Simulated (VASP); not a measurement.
Al2Os:

```
CELL_PARAMETERS angstrom
-1.57766 1.57766 4.15127
1.57766 -1.57766 4.15127
1.57766 1.57766 -4.15127
ATOMIC_POSITIONS crystal
Os 0.00000 0.00000 0.00000
Al 0.66133 0.66133 0.00000
Al 0.33867 0.33867 0.00000
```

The cell comes from a database or a generator and needn't be the stable form of this composition.

* Program: VASP 6.6.1
* Task: single point
* Functional: PBE
* Potentials or basis: VASP PAW PBE potentials, release 64 (Os, Al)
* Cutoff: 900 eV
* k mesh: 15 × 15 × 15
* Occupations: gaussian, width 0.1 eV
* Spin: no spin polarisation

On this cell: pressure 4.5 GPa; largest force 0.112 eV/Å; band gap on the k mesh 0.35 eV, indirect (least direct gap 1.36 eV).

The same run follows on a disturbed copy (grid = ENCUT=900 k=15x15x15 ISMEAR=0 SIGMA=0.1 PREC=Accurate EDIFF=1e-08 LREAL=False ADDGRID=False LASPH=True; atoms moved at random, drawn with an rms of 0.1 Å):

```
Os Al
1.0
    -1.57766    1.57766    4.15127
     1.57766   -1.57766    4.15127
     1.57766    1.57766   -4.15127
Os Al
1 2
Direct
  0.02964 0.98702 0.00504
  0.61253 0.64989 0.95321
  0.33625 0.36752 0.03261
```

Task: What changes?

Result: The energy moves by +106.5 meV/atom; pressure 8.8 GPa; largest force 2.292 eV/Å; band gap on the k mesh 0.31 eV, indirect (least direct gap 1.23 eV).

Forces in eV/Å, atoms in the order of the input:
```
Os   1.006 -1.731 -1.115
Al   0.056  1.871  1.121
Al  -1.061 -0.140 -0.007
```

Stress tensor (GPa, compression positive):
```
 9.04 -0.97 -1.17
-0.97  7.74  1.46
-1.17  1.46  9.64
```

Caveats: spin-orbit coupling is left out, which moves the levels of the heavy elements; an odd mesh through Γ misses points on the zone boundary, where band edges often lie.

Time and hardware: of two timed runs behind this (PBE single point; inputs of 3 atoms), the shorter took 6.5 min of wall time and the longer 39 min, on one MPI rank of Intel Xeon Platinum 8259CL (Skylake/Cascade Lake). Launch command: `mpirun -np 1 vasp_std > vasp.out`. The hosts were shared, so the times are rough.
